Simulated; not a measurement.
## TaV2, one cell by several methods

```
Ta V
1.0
     0.00000    3.58000    3.58000
     3.58000    0.00000    3.58000
     3.58000    3.58000    0.00000
Ta V
2 4
Cartesian
  3.5800 3.5800 3.5800
  5.3700 5.3700 5.3700
  0.8950 0.8950 0.8950
  0.8950 2.6850 2.6850
  2.6850 2.6850 0.8950
  2.6850 0.8950 2.6850
```

Atom numbers follow the list: Ta1, Ta2, V3, V4, V5, V6.

The cell is COD entry 1527465, as deposited and not checked against the literature; nothing was relaxed.

No spin–orbit coupling, which matters for the heavy atoms here.

All numbers are computed: DFT, PBE, PAW with the program's default frozen-core files, scalar-relativistic; DFT, PBE, all-electron PAW with datasets made for the crystal, scalar-relativistic; DFT, PBE, all-electron LAPW, scalar-relativistic.

For PAW: a Γ-centred 8×8×8 k mesh, Fermi–Dirac smearing of 0.05 eV, cutoff 420 eV, spin-polarised from start moments V3 1.5, V4 1.5, V5 1.5, V6 1.5 μB (the moments died away, and the run ended non-magnetic). The crystal-made all-electron datasets (AE datasets) take a cutoff of 420 eV at this cell. LAPW targets a basis error of 1 meV/atom. The runs share mesh, smearing and spin set-up. Plane-wave (PAW) pressures include the program's estimate of the Pulay term.

Stress and pressure are positive in compression.

No spin–orbit coupling: at heavy atoms the gradients can be off by tens of per cent for that reason.

In a metal, gradients converge slowly with the k mesh: the values move by tens of per cent from one mesh to another, at times in sign, so only the comparison on one mesh counts.

Levels count from the Fermi level.

| quantity | PAW | AE datasets | LAPW |
| --- | --- | --- | --- |
| pressure (GPa) | -2.14 | -2.13 | -2.13 |
| highest filled level at X (eV) | -0.086 | -0.086 | -0.086 |
| lowest empty level at X (eV) | 0.656 | 0.655 | 0.655 |
| highest filled level at L (eV) | -0.048 | -0.047 | -0.047 |
| lowest empty level at L (eV) | 0.046 | 0.045 | 0.045 |
| field gradient Vzz at V3 (10²¹ V/m²) | 3.05 | 2.96 | – |

PAW's pressure differs from the LAPW value by about 0.01 GPa or less. Datasets made for the crystal and LAPW share parts of one code, so their agreement isn't an independent check.

Time and hardware: 3 timed runs behind this (inputs of 6 atoms) needed 41 s to 2.8 min of wall time each, on 2 threads (processor not recorded). The program was a development build.
